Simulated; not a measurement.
**BPO4: 17O NMR of the central transition**

Cell: a computed structure from the Materials Project (it need not be an observed phase).

Space group P3_121 (No. 152); a = 4.4610, c = 9.9120 Å, γ = 120.00°.

| site | Wyckoff | site symmetry | x | y | z |
| --- | --- | --- | --- | --- | --- |
| B | 3a | .2. | 0.4656 | 0.0000 | 0.3333 |
| P | 3b | .2. | 0.4648 | 0.0000 | 0.8333 |
| O7 | 6c | 1 | 0.7285 | 0.1355 | 0.7189 |
| O8 | 6c | 1 | 0.2820 | 0.4054 | 0.1098 |

One atom of each set is listed.

All values are calculated (DFT, PBE, plane waves and PAW (field gradients read without the response of the frozen cores, which leaves them typically 4 to 6 % off), scalar-relativistic, 420 eV cutoff, Γ-centred 5×5×2 k-points, Fermi–Dirac smearing 0.02 eV), not measured.

17O has I = 5/2 and Q = -25.58 mb (Pyykkö 2018); at 28.2 T its Larmor frequency is ν₀ = 162.8 MHz. Only the quadrupole interaction is simulated: positions count from each site's isotropic chemical shift, and J coupling is left out, as are shift anisotropy and dipolar coupling, which fast spinning averages.

**Question.** Give C_Q, η, the quadrupolar product P_Q = |C_Q|(1 + η²/3)^½, the second-order isotropic shift and the breadth of the pattern (fast magic-angle spinning) for each O site.

**Answer.** 

| site | first shell | C_Q (MHz) | η | P_Q (MHz) | δ_QIS (ppm) | breadth (kHz) |
| --- | --- | --- | --- | --- | --- | --- |
| O7 | 1 B at 1.46 Å, 1 P at 1.52 Å, angle 139° | -8.23 | 0.28 | 8.34 | -15.8 | 5.87 |
| O8 | 1 B at 1.46 Å, 1 P at 1.52 Å, angle 139° | -8.30 | 0.27 | 8.40 | -16.0 | 5.94 |

δ_QIS = −(ν_Q²/30ν₀²)[I(I+1) − 3/4](1 + η²/3) × 10⁶ ppm with ν_Q = 3|C_Q|/[2I(2I−1)]; it falls as 1/B₀² in ppm, and the breadth as 1/B₀ in kHz.

At O7 and O8 V_zz runs parallel to the line that joins its two neighbours (within 4°) in each case.

At this cell the PBE pressure is 10 GPa, so with PBE the cell would grow if it were relaxed. The entry's cell may itself be off. The largest force is 0.7 eV/Å, so the atoms aren't at the calculated equilibrium and relaxing them would move these values.

Cost: the run behind this (18 atoms in its input) took 34 s (wall time) on one thread of Arm Neoverse N1. Launch command: `dft run input.yaml --threads 1 --pin off --max-ram 2560MiB --backend cpu --events-out ev --progress --plain --runs-dir out`. The host was shared, so the time is rough. The program was a development build.
